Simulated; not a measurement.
HBr (Fmmm), a vibration from a frozen displacement

These are results of DFT PBEsol, scalar-relativistic, plane waves, PAW, not measurements. Cutoff 420 eV, Γ-centred 14×14×14 k-points, Gaussian smearing of 0.15 eV. No spin polarisation. Energies are free energies at this smearing, counted from the undisturbed cell; pressure is positive in compression.

The undisturbed cell (as given, not relaxed at this level; it stands at -8.5 GPa, and it needn't be the usual structure):

```yaml
crystal:
  lattice:
    - [0.00000, 2.82000, 3.03150]
    - [2.77750, 0.00000, 3.03150]
    - [2.77750, 2.82000, 0.00000]
  atoms:
    - { symbol: H, position: [0.00000, 0.00000, 0.00000] }
    - { symbol: Br, position: [0.50000, 0.50000, 0.50000] }
```

Every Br atom is moved by x along the Cartesian unit vector (1.000, 0.000, 0.000); the cell and all other atoms stay fixed. The cell's volume is 47.49 Å³; the moved atoms weigh 79.904 u together and the others 1.008 u. Some rows repeat others by symmetry and weren't run.

| x (Å) | ΔE (meV/cell) | total force on the moved atoms along the move (eV/Å) | pressure (GPa) |
| --- | --- | --- | --- |
| -0.2000 | -87.34 | -0.8708 | -8.5038 |
| -0.1750 | -66.92 | -0.7630 | -8.4959 |
| -0.1500 | -49.19 | -0.6548 | -8.4891 |
| -0.1250 | -34.18 | -0.5463 | -8.4834 |
| -0.1000 | -21.88 | -0.4374 | -8.4789 |
| -0.0750 | -12.31 | -0.3282 | -8.4756 |
| -0.0500 | -5.47 | -0.2189 | -8.4733 |
| -0.0250 | -1.37 | -0.1095 | -8.4720 |
| 0.0000 | 0.00 | 0.0000 | -8.4716 |
| 0.0250 | -1.37 | 0.1095 | -8.4720 |
| 0.0500 | -5.47 | 0.2189 | -8.4733 |
| 0.0750 | -12.31 | 0.3282 | -8.4756 |
| 0.1000 | -21.88 | 0.4374 | -8.4789 |
| 0.1250 | -34.18 | 0.5463 | -8.4834 |
| 0.1500 | -49.19 | 0.6548 | -8.4891 |
| 0.1750 | -66.92 | 0.7630 | -8.4959 |
| 0.2000 | -87.34 | 0.8708 | -8.5038 |

Problem. What frequency belongs to this motion?

Solution. The force constant is k = −dF/dx = -4.380 eV/Å², from the parabola through x = -0.0250, 0 and 0.0250. In every cell the moved atoms swing against the rest, so the mass is μ = m₁m₂/(m₁ + m₂) = 0.995 u, and ν̃ = 521.5 cm⁻¹ × √(|k|/μ) = 1094i cm⁻¹, at this cell's pressure of -8.5 GPa. To first order in x, and within 1 %, the force on every atom lies along the move and, within each of the two groups, in proportion to the atom's mass, so this is itself a mode at the zone centre of this cell.

Problem. Where does the displacement stop?

Solution. Not within the scan: the energy still falls at its end, so along this line the minimum lies further out.

No gap shows at this level, though a semilocal functional can close a small gap that the real compound has; without a gap these slopes depend on the k mesh and the smearing.

Time and hardware: 9 of the runs behind this (PBEsol single point; inputs of 2 atoms) needed 7.5 to 18 s of wall time each (median 12 s), on one thread of Arm Neoverse V2. Launch command: `dft run input.yaml --threads 1 --pin off --max-ram 2560MiB --backend cpu --events-out ev --progress --plain --runs-dir out`. The hosts were shared with other jobs. The program was a development build.
